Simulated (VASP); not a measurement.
Input of a VASP 6.6.1 run:

INCAR

```
SYSTEM = Lu2MgS4
ALGO = Normal
EDIFF = 1E-6
ENCUT = 520
GGA = PE
ISIF = 2
ISMEAR = -1
LASPH = .TRUE.
LCHARG = .FALSE.
LREAL = .FALSE.
LWAVE = .FALSE.
NBANDS = 89
NELM = 100
PREC = Accurate
SIGMA = 0.1
```

Contents of KPOINTS:

```
k-points
0
G
  4 4 4
  0 0 0
```

File POSCAR:

```
Lu2MgS4
1.0
    0.0000000000      5.4739260000      5.4739260000
    5.4739260000      0.0000000000      5.4739260000
    5.4739260000      5.4739260000      0.0000000000
Lu S Mg
4 8 2
Direct
    0.6250000000      0.6250000000      0.6250000000
    0.1250000000      0.6250000000      0.6250000000
    0.6250000000      0.6250000000      0.1250000000
    0.6250000000      0.1250000000      0.6250000000
    0.3740000000      0.3740000000      0.3740000000
    0.3720000000      0.8760000000      0.8760000000
    0.3740000000      0.3740000000      0.8780000000
    0.8760000000      0.3720000000      0.8760000000
    0.8780000000      0.3740000000      0.3740000000
    0.8760000000      0.8760000000      0.8760000000
    0.3740000000      0.8780000000      0.3740000000
    0.8760000000      0.8760000000      0.3720000000
    0.0000000000      0.0000000000      0.0000000000
    0.2500000000      0.2500000000      0.2500000000
```

Potentials or basis: VASP PAW PBE potentials, release 64 (Lu, S, Mg).

The run is started by

```bash
$ cat potpaw_PBE.64/Lu/POTCAR potpaw_PBE.64/S/POTCAR potpaw_PBE.64/Mg/POTCAR > POTCAR
$ mpirun -np 1 vasp_std > vasp.out
```

Question: Predict the largest force.

Answer: 1.764 eV/Å.

Question: Predict the band gap on the k mesh.

Answer: 1.60 eV, direct.

Question: Predict the pressure.

Answer: -0.2 GPa.

Forces in eV/Å, atoms in the order of the input:
```
Lu   0.000  0.000  0.000
Lu   0.000  0.000  0.000
Lu   0.000  0.000  0.000
Lu   0.000  0.000  0.000
S    1.018  1.018  1.018
S   -1.018  1.018  1.018
S   -1.018 -1.018  1.018
S    1.018 -1.018  1.018
S    1.018 -1.018 -1.018
S   -1.018 -1.018 -1.018
S   -1.018  1.018 -1.018
S    1.018  1.018 -1.018
Mg   0.000  0.000  0.000
Mg   0.000  0.000  0.000
```

Caveat: spin-orbit coupling is left out, which moves the levels of the heavy elements; forces of over 1 eV/Å show positions far from the minimum, so gaps and moduli don't describe the material at rest. A k mesh can miss the band edges.

Time and hardware: the PBE single point behind this (14 atoms in its input) took 3.6 min of wall time on one MPI rank of Intel Xeon Platinum 8559C (Emerald Rapids). The host was shared with other jobs, which can slow a run.
